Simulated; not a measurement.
Debugging a scan of one input key of Cu₃SbSe₄, space group I-42m (unnamed code's Python interface).

`cu3sbse4_edit.py`
```python
'''Editing single keys of the input for Cu3SbSe4.'''

import warnings

import dft


def main() -> None:
    warnings.simplefilter('ignore', dft.DeckWarning)

    crystal = (
        dft.Lattice.from_parameters(6.916104, 6.916104, 6.916104, alpha=131.68392, beta=131.68392, gamma=70.72871)
        .atom('Cu', [0.5, 0.5, 0.0])
        .atom('Cu', [0.75, 0.25, 0.5])
        .atom('Cu', [0.25, 0.75, 0.5])
        .atom('Sb', [0.0, 0.0, 0.0])
        .atom('Se', [0.61081, 0.61081, 0.4842])
        .atom('Se', [0.38919, 0.87339, 0.0])
        .atom('Se', [0.12661, 0.12661, 0.5158])
        .atom('Se', [0.87339, 0.38919, 0.0])
    )

    base = (
        crystal.calculation()
        .occupations('Fixed')
        .functional('pbesol')
        .kpoints(6)  # sampling of the Brillouin zone
        .band_table()  # levels at the mesh points
    )
    typed = base.input()
    rows = []
    for value in [2, 5, 10]:
        edited = typed.set(dft.key.scf.mixing.ndim, value)
        report = dft.Session.from_dict(edited).plan().execute().report
        rows.append((value, report['free_energy_ev'], report['n_iterations'], len(report['eigenvalues_ev'][0]) if 'eigenvalues_ev' in report else 0))
    print('       history            F eV      iterations    bands listed')
    for row in rows:
        print(f'{str(row[0]):>14s}  {row[1]:14.5f}  {row[2]:14d}  {row[3]:14d}')


if __name__ == '__main__':
    main()
```

`python cu3sbse4_edit.py` gives:
```text
RunWarning: iter 1: σ=0 fill of 68 bands saw a band overlap (occupied 9.2921 eV > unoccupied 8.8784 eV) — on an unconverged iterate often a transient of an unconverged empty band; one that stands at the close is told there (band_overlap_at_count); if the run [...]
RunWarning: the bands overlap at the fill by count (68 filled at each k-point of a channel): the highest filled level, 9.196018 eV at k-index 0, stands 0.4193 eV over the lowest empty one, 8.776681 eV at k-index 3, so that a fill of the lowest levels lies [...]
       history            F eV      iterations    bands listed
             2    -47872.29173              19              82
             5    -47872.29173              12              82
            10    -47872.29173               9              82
```
(Warnings from the package without file and line, shortened, repeats left out.)

No error stopped it. What is wrong with the input all the same?

The fault: fixed occupations, though the bands overlap at this level of theory. Mended:

```diff
--- before
+++ after
@@ -24,3 +24,3 @@
         crystal.calculation()
-        .occupations('Fixed')
+        .occupations('fermi_dirac', width=0.05)
         .functional('pbesol')
```

With that change:

```console
$ python cu3sbse4_edit.py
       history            F eV      iterations    bands listed
             2    -47872.30583              26              82
             5    -47872.30583              13              82
            10    -47872.30583              10              82
```

Total energies depend on the potentials; only differences at equal settings carry meaning. A total without «per atom» is that of the whole cell that was run. Spin is left out of this run. For a metal this k-point mesh is coarse: on a finer one energies can move by several to tens of meV an atom and pressures by half a GPa or more, differences at one mesh by less. The starting cell is as deposited in a crystallographic database; the results hold for this polymorph, which needn't be the stable one. Timing: 3 min on 1 thread of Arm Neoverse V2, on a shared host, peak memory 0.68 GiB.
